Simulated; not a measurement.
SCF settings and convergence: TiO$_{2}$

TiO$_{2}$ is taken as a measured crystal structure (space group I4_1/amd), 6 atoms in the cell. Source: COD entry 9008216; the sample's temperature and pressure aren't taken into account, and it need not be the stable phase.

```yaml
crystal:
  lattice:
    - [-1.90200, 1.90200, 4.80700]
    - [1.90200, -1.90200, 4.80700]
    - [1.90200, 1.90200, -4.80700]
  atoms:
    - { symbol: Ti, position: [0.00000, 0.00000, 0.00000] }
    - { symbol: Ti, position: [0.75000, 0.25000, 0.50000] }
    - { symbol: O, position: [0.20760, 0.20760, 0.00000] }
    - { symbol: O, position: [0.95760, 0.45760, 0.50000] }
    - { symbol: O, position: [0.54240, 0.04240, 0.50000] }
    - { symbol: O, position: [0.79240, 0.79240, 0.00000] }
```

Atoms are numbered from 1 in the order listed.

The calculation used DFT, PBE+U, PAW, plane waves, scalar-relativistic.

```yaml
Hubbard_term_Dudarev_form: U − J = 3.9 eV on Ti d, on Löwdin-orthonormalised all-electron atomic orbitals
Plane-wave_cutoff: 420 eV
k-point_mesh: 6×6×7 (Γ-centred)
Occupations: Fermi–Dirac smearing, 0.02 eV
Spin: collinear, starting moments Ti1 1.00, Ti2 1.00 μB
```

The starting density is a sum of atomic densities. β is the mixing step of the charge; the magnetisation has a step of its own, which the program sets unless it is named.

Only one magnetic start was run, with no search, so the state need not be the lowest.

The mesh has less symmetry than the lattice, which lowers the symmetry of the run.

Command:
```sh
dft run input.yaml --threads 2 --pin off --max-ram 5120MiB --backend cpu --events-out ev --progress --plain --runs-dir out
```

Machine: 2 threads of Arm Neoverse V2, with other jobs on the host.

Each row changes the named settings. The search for lower states is off throughout, and rows that name a mixer don't switch to direct minimisation unless they say so. “A, then B” is a new run with the settings A changed by B. Counts include iterations that the program adds to test a close or to solve more bands, and some failed runs stop two short of their limit.

```tsv
settings	iteration limit	outcome	wall time (s)	result against the default run
default SCF settings	default	converged in 15 iterations	21	reference
linear mixing, β 0.2, Kerker	60	not converged after 60 iterations	28	slow
linear mixing, β 0.2, Kerker, then β raised to 0.5	60	converged in 38 iterations	24	the same free energy
linear mixing, β 0.2, Kerker, then mixing history raised to 8	60	converged in 21 iterations	19	the same free energy
linear mixing, β 0.2, Kerker, then iteration limit raised to 200	200	converged in 96 iterations	46	the same free energy
linear mixing, β 0.2, Kerker, then β lowered to 0.05	60	not converged after 60 iterations	27	slow
Anderson, β 3.0, history 8	60	input refused	0.02	invalid value for `scf.mixing.beta`: must be finite and in (0, 1]; got 3
Anderson, β 3.0, history 8, then β lowered to 0.75	60	converged in 12 iterations	13	the same free energy
Methfessel–Paxton smearing, width 0.15 eV	60	converged in 15 iterations	15	free energy unchanged, zero-width estimate unchanged
Broyden, β 0.5, preconditioner LDOS	60	converged in 14 iterations	15	the same free energy
Broyden, β 0.5, preconditioner local Kerker	60	converged in 14 iterations	15	the same free energy
Methfessel–Paxton smearing, width 0.5 eV	60	converged in 15 iterations	15	free energy unchanged, zero-width estimate unchanged
Broyden, β 0.4, magnetisation mixing 2.0	60	converged in 13 iterations	13	the same free energy
tetrahedron occupations	60	converged in 15 iterations	15	free energy unchanged, zero-width estimate unchanged
k-point mesh 3x3x4	60	converged in 15 iterations	3.4	free energy shifted by -0.2 meV/atom, forces change by up to 0.007 eV/Å
linear mixing, β 0.3, no preconditioner	60	converged in 50 iterations	41	the same free energy
```

With the default settings (MSR1 mixing, preconditioner Resta) the run converges, non-magnetic, a gap of 2.58 eV on the k-mesh. At the default threshold and band count the same state takes 12 iterations at best (“Anderson, β 3.0, history 8, then β lowered to 0.75”) and 96 at worst (“linear mixing, β 0.2, Kerker, then iteration limit raised to 200”). 3 of 16 runs gave no result.
